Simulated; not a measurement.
Crystal: HgSe.

```
CELL_PARAMETERS angstrom
0.00000 3.03900 3.03900
3.03900 0.00000 3.03900
3.03900 3.03900 0.00000
ATOMIC_POSITIONS crystal
Hg 0.00000 0.00000 0.00000
Se 0.75000 0.75000 0.75000
```

```yaml
Program: an electronic-structure code
Task: relaxation of cell and atoms
Functional: BLYP
Potentials_or_basis: all-electron LAPW, scalar-relativistic
Basis_error_allowed: 0.001 eV/atom
k_mesh: 8 × 8 × 8
Occupations: fermi-dirac, width 0.05 eV
Spin: no spin polarisation
```

At the start: volume 28.07 Å³/atom.

Question: How do energy, volume and symmetry change on relaxing?

Answer: Over 5 steps the energy falls by 110.6 meV/atom and the volume is 33.03 Å³/atom (+17.7 %); space group F-43m (No. 216, to 0.05 Å).

Step by step:
```csv
step,energy change (eV),largest force (eV/Å),volume (Å³)
1,0.0000,0.0000,56.13
2,-0.2183,0.0000,64.75
3,-0.2211,0.0000,65.70
4,-0.2213,0.0000,66.06
5,-0.2213,0.0000,66.06
```

Final structure:
```cif
data_structure
_symmetry_space_group_name_H-M 'P 1'
_symmetry_Int_Tables_number 1
_cell_length_a 4.5375
_cell_length_b 4.5375
_cell_length_c 4.5375
_cell_angle_alpha 60.000
_cell_angle_beta 60.000
_cell_angle_gamma 60.000
_cell_volume 66.06
loop_
_atom_site_label
_atom_site_type_symbol
_atom_site_fract_x
_atom_site_fract_y
_atom_site_fract_z
_atom_site_occupancy
Hg1 Hg 0.00000 0.00000 0.00000 1
Se1 Se 0.75000 0.75000 0.75000 1
```

Caveat: the volume moved by over 15 %.

Run time: the BLYP cell relaxation behind this (2 atoms in its input) took 73 s of wall time on one thread of Arm Neoverse V2, with a peak memory of 0.34 GiB. Launch command: `dft run input.yaml --threads 1 --pin off --max-ram 3072MiB --backend cpu --events-out ev --progress --plain --runs-dir out`. The host was shared, so the time is rough. The program was a development build.
